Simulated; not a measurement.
Crystal: LaSi3Ir.

```xyz
5
Lattice="-2.1390 2.1390 4.9150 2.1390 -2.1390 4.9150 2.1390 2.1390 -4.9150" Properties=species:S:1:pos:R:3 pbc="T T T"
Ir    0.0000    0.0000    6.4416
La    0.0000    0.0000    0.0000
Si    0.0000    0.0000    4.0421
Si    2.1390    0.0000    2.5705
Si    0.0000    2.1390    2.5705
```

- Program: an electronic-structure code
- Task: relaxation of cell and atoms
- Functional: revPBE
- Potentials or basis: built-in PAW
- Cutoff: 420 eV (not typed: the program's choice for these potentials)
- k mesh: 9 × 9 × 9
- Occupations: fermi-dirac, width 0.05 eV
- Spin: no spin polarisation

At the start: volume 17.99 Å³/atom.

Problem. How do energy, volume and symmetry change on relaxing?

Solution. It ends after 7 steps and the volume is 18.50 Å³/atom (+2.8 %); space group I4mm (No. 107, to 0.05 Å).

Step by step:
| step | energy change (eV) | largest force (eV/Å) | volume (Å³) |
| --- | --- | --- | --- |
| 1 | 0.0000 | 0.4234 | 89.95 |
| 2 | -0.0302 | 0.1485 | 93.31 |
| 3 | -0.0344 | 0.0515 | 92.59 |
| 4 | -0.0347 | 0.0281 | 92.48 |
| 5 | -0.0347 | 0.0139 | 92.54 |
| 6 | -0.0347 | 0.0006 | 92.51 |
| 7 | -0.0352 | 0.0005 | 92.51 |

Final structure:
```cif
data_structure
_symmetry_space_group_name_H-M 'P 1'
_symmetry_Int_Tables_number 1
_cell_length_a 5.8294
_cell_length_b 5.8294
_cell_length_c 5.8294
_cell_angle_alpha 136.546
_cell_angle_beta 136.546
_cell_angle_gamma 63.137
_cell_volume 92.51
loop_
_atom_site_label
_atom_site_type_symbol
_atom_site_fract_x
_atom_site_fract_y
_atom_site_fract_z
_atom_site_occupancy
Ir1 Ir 0.65422 0.65422 0.00000 1
La1 La 0.99861 0.99861 0.00000 1
Si1 Si 0.41233 0.41233 0.00000 1
Si2 Si 0.26217 0.76217 0.50000 1
Si3 Si 0.76217 0.26217 0.50000 1
```

Caveat: the plane-wave basis is chosen anew once the cell has moved, so the energies of steps on either side of that aren't comparable; the PAW data sets come from PBE, with cores solved anew for the run's functional, which leaves a small shift of forces and pressure.

Timing: the revPBE cell relaxation behind this (5 atoms in its input) took 39 s of wall time on 2 threads of Intel Xeon 6975P-C (Granite Rapids), with a peak memory of 0.56 GiB. The command was `dft run input.yaml --threads 2 --pin off --max-ram 5632MiB --backend cpu --events-out ev --progress --plain --runs-dir out`. The host was shared with other jobs. The program was a development build.
